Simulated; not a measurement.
## Zone-centre phonons of NbN at 7 GPa: input and output

These are results of an electronic-structure code, DFT LDA, scalar-relativistic, plane waves, PAW, not measurements.

Launched with:
```bash
dft run input.yaml --threads 1 --pin off --max-ram 3072MiB --backend cpu --events-out ev --progress --plain --runs-dir out
```

Input (bare energies are in eV):
```yaml
crystal:
  lattice:
    - [2.9251944941, 0.0, 0.0]
    - [-1.4625972471, 2.5332927429, 0.0]
    - [0.0, 0.0, 5.4385371129]
  atoms:
    - { symbol: Nb, position: [0.3333333333, 0.6666666667, 0.25] }
    - { symbol: Nb, position: [0.6666666667, 0.3333333333, 0.75] }
    - { symbol: "N", position: [0.0, 0.0, 0.0] }
    - { symbol: "N", position: [0.0, 0.0, 0.5] }
basis:
  ecutwfc: 420
kpoints:
  mp_grid: { grid: [18, 18, 8] }
hamiltonian:
  xc: lda
scf:
  occupations: { method: fermi_dirac, width: 0.15 }
output:
  eigenvalues: true
phonons:
  method: dfpt
  eigenvectors: true
```

The end of the output:
```
--- Phonons (Γ-DFPT): 4 representative perturbations + reference, on 695 of 2592 k-points (Σ response iterations 12) ---
  k mesh reduced under 2 symmetry operations, with k and −k counted as one. Each operation leaves every solved perturbation unchanged. A smaller set is not used because it would not reduce the number of displacements ...
  ASR residual: 6.585e-4 → 0.000e0 eV/Å²; symmetrization residual: 2.009e-6 eV/Å²
  ASR residual per site (eV/Å²): 6.58e-4 6.58e-4 7.93e-5 7.93e-5
  Γ frequencies (cm⁻¹): 0.00 0.00 0.00 190.52 190.52 356.34 492.32 492.32 517.81 517.81 669.24 693.49
  non-analytic LO–TO correction: not included (Born effective charges unavailable; polar crystals: no LO–TO splitting at Γ)
```

The run took 8.4 min on 1 thread of Intel(R) Xeon(R) Processor @ 2.50GHz (Skylake/Cascade Lake), on a shared host, peak memory 2 GiB.

In a metal, frequencies and elastic constants depend on the k mesh and the smearing, soft modes and shear constants most. Other phases may be more stable at this pressure.

This form isn't the usual stable structure of the compound at low pressure.